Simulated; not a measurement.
# KCl with a defect (Rb on a K site): a single-point run

Aim: the field gradients at the nuclei of KCl with a defect (Rb on a K site), from a sound single-point run.

Method: Kohn-Sham DFT, with the functional, basis and potentials that each input names.

## 1. The starting structure

Symmetry: Fm-3m, No. 225, cubic system. The conventional cell has a = 15.357 Å, b = 15.357 Å, c = 15.357 Å, α = 90.00°, β = 90.00°, γ = 90.00°. Around Rb (site symmetry m-3m) lie 8 Cl at 3.32 Å. Around K (site symmetry mmm) lie 8 Cl at 3.32 Å. K (site symmetry -43m) has 8 Cl at 3.32 Å as nearest neighbours. K (site symmetry 4mm) is surrounded by 8 Cl at 3.32 Å. K (site symmetry m-3m) has 8 Cl at 3.32 Å as nearest neighbours. Cl (site symmetry 3m) has 1 Rb at 3.32 Å and 7 K at 3.32 Å as nearest neighbours. Cl (site symmetry 3m) is surrounded by 8 K at 3.32 Å.

Coordinates:

```
Rb K Cl
1.0
     0.00000    7.67839    7.67839
     7.67839    0.00000    7.67839
     7.67839    7.67839    0.00000
Rb K Cl
1 15 16
Direct
  0.00000 0.00000 0.00000
  0.50000 0.00000 0.00000
  0.00000 0.50000 0.00000
  0.00000 0.00000 0.50000
  0.25000 0.25000 0.25000
  0.50000 0.50000 0.00000
  0.50000 0.00000 0.50000
  0.75000 0.25000 0.25000
  0.00000 0.50000 0.50000
  0.25000 0.75000 0.25000
  0.25000 0.25000 0.75000
  0.50000 0.50000 0.50000
  0.75000 0.75000 0.25000
  0.75000 0.25000 0.75000
  0.25000 0.75000 0.75000
  0.75000 0.75000 0.75000
  0.12500 0.12500 0.12500
  0.62500 0.12500 0.12500
  0.12500 0.62500 0.12500
  0.12500 0.12500 0.62500
  0.37500 0.37500 0.37500
  0.62500 0.62500 0.12500
  0.62500 0.12500 0.62500
  0.87500 0.37500 0.37500
  0.12500 0.62500 0.62500
  0.37500 0.87500 0.37500
  0.37500 0.37500 0.87500
  0.62500 0.62500 0.62500
  0.87500 0.87500 0.37500
  0.87500 0.37500 0.87500
  0.37500 0.87500 0.87500
  0.87500 0.87500 0.87500
```

## 2. Running it

input.yaml reads:

```yaml
crystal:
  lattice:
    - [0.0, 7.678392, 7.678392]
    - [7.678392, 0.0, 7.678392]
    - [7.678392, 7.678392, 0.0]
  atoms:
    - { symbol: Rb, position: [0.0, 0.0, 0.0] }
    - { symbol: K, position: [0.5, 0.0, 0.0] }
    - { symbol: K, position: [0.0, 0.5, 0.0] }
    - { symbol: K, position: [0.0, 0.0, 0.5] }
    - { symbol: K, position: [0.25, 0.25, 0.25] }
    - { symbol: K, position: [0.5, 0.5, 0.0] }
    - { symbol: K, position: [0.5, 0.0, 0.5] }
    - { symbol: K, position: [0.75, 0.25, 0.25] }
    - { symbol: K, position: [0.0, 0.5, 0.5] }
    - { symbol: K, position: [0.25, 0.75, 0.25] }
    - { symbol: K, position: [0.25, 0.25, 0.75] }
    - { symbol: K, position: [0.5, 0.5, 0.5] }
    - { symbol: K, position: [0.75, 0.75, 0.25] }
    - { symbol: K, position: [0.75, 0.25, 0.75] }
    - { symbol: K, position: [0.25, 0.75, 0.75] }
    - { symbol: K, position: [0.75, 0.75, 0.75] }
    - { symbol: Cl, position: [0.125, 0.125, 0.125] }
    - { symbol: Cl, position: [0.625, 0.125, 0.125] }
    - { symbol: Cl, position: [0.125, 0.625, 0.125] }
    - { symbol: Cl, position: [0.125, 0.125, 0.625] }
    - { symbol: Cl, position: [0.375, 0.375, 0.375] }
    - { symbol: Cl, position: [0.625, 0.625, 0.125] }
    - { symbol: Cl, position: [0.625, 0.125, 0.625] }
    - { symbol: Cl, position: [0.875, 0.375, 0.375] }
    - { symbol: Cl, position: [0.125, 0.625, 0.625] }
    - { symbol: Cl, position: [0.375, 0.875, 0.375] }
    - { symbol: Cl, position: [0.375, 0.375, 0.875] }
    - { symbol: Cl, position: [0.625, 0.625, 0.625] }
    - { symbol: Cl, position: [0.875, 0.875, 0.375] }
    - { symbol: Cl, position: [0.875, 0.375, 0.875] }
    - { symbol: Cl, position: [0.375, 0.875, 0.875] }
    - { symbol: Cl, position: [0.875, 0.875, 0.875] }
kpoints:
  mp_grid: { grid: [2, 2, 2] }
scf:
  occupations: { method: fermi_dirac, width: 0.01 }
  max_iter: 50
hamiltonian:
  xc: pbe
  pseudopotentials: { kind: paw }
  hubbard: { sites: [{ species: Rb, l: p, u_eff: -5.0 }] }
output:
  forces: true
  stress: true
  populations: true
  efg:
    quadrupole_moments_barn: { Rb: 0.1335, K: 0.0603, Cl: -0.08112 }
    contact_densities: true
```

The run is started by

```bash
$ dft run input.yaml --threads 1 --pin off --max-ram 3072MiB --backend cpu --events-out ev --progress --plain --runs-dir out
```

What happens when this is run?

This run ends as converged, with warnings (gradients without spin orbit). That alone doesn't make the input a sound one.

The suspect setting: hamiltonian.hubbard.sites is [{species: Rb, l: p, u_eff: -5.0}]. The Hubbard parameter is far from any physical value.

Run again and compare: delete hamiltonian.hubbard.sites.

Run times: of two timed runs behind this (inputs of 32 atoms), the shorter took 45 s of wall time and the longer 55 s, on one thread of Arm Neoverse V2. The hosts were shared, so the times are rough. The program was a development build.
